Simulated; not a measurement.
# TiRh: how the axes shrink under pressure

TiRh, P4/mmm, a = 2.966 Å, c = 3.407 Å. The structure is a COD entry; whether it is the stable form wasn't checked. The program: PBE, PAW, 420 eV, Γ-centred 14×14×12 mesh on 2 atoms, Gaussian smearing 0.10 eV; no spin polarisation. Cell and atoms are relaxed at each pressure, and no other structure is tried, so the rows at high pressure may lie past a change of phase. y = 100 ln(c/c0) with c0 = 3.4066 Å, so nearly a change in per cent. The pressures are the targets, met within 0.05 GPa.

| P (GPa) | y | 100 ln(a/a0) |
| --- | --- | --- |
| -3.0 | ? | ? |
| 0.0 | 0.00 | 0.00 |
| 3.0 | -0.47 | -0.52 |
| 8.0 | -1.23 | -1.32 |
| 15.0 | -2.20 | -2.30 |
| 30.0 | -3.98 | -4.07 |
| 60.0 | -6.08 | -7.11 |

Question: Fit y = c1 P + c2 P² to the other rows, give the linear compressibility along c, and predict the missing y.

Answer: Least squares on the rows shown. y = −0.1629 P + 0.001026 P². The linear compressibility along c is −c1/100 = 1.63 per TPa, against 1.59 along a from the same fit to the last column (its missing entry is 0.55): the crystal is about as stiff along both at low pressure. The runs next to zero pressure give 1.72 and 1.79, so a parabola over the whole range misstates the start. At P = -3.0 the fit asked for gives 0.50. The run gave 0.56, so the fit is 0.06 too low, 0.9 % of the span of the series, against an rms of 0.01 on the fitted rows. The row lies outside the fitted range. With a term in P³ added, a fit to the same known rows predicts 0.49, no real gain.

The mesh isn't the same in all rows (14×14×12, 16×16×14).

Timing: 7 of the runs behind this (inputs of 2 atoms) needed 29 to 52 s of wall time each (median 31 s), on one thread of Arm Neoverse V2 (where recorded). Among them: PBE cell relaxation, 34 s. Some hosts were shared, so the times are rough. The program was a development build.
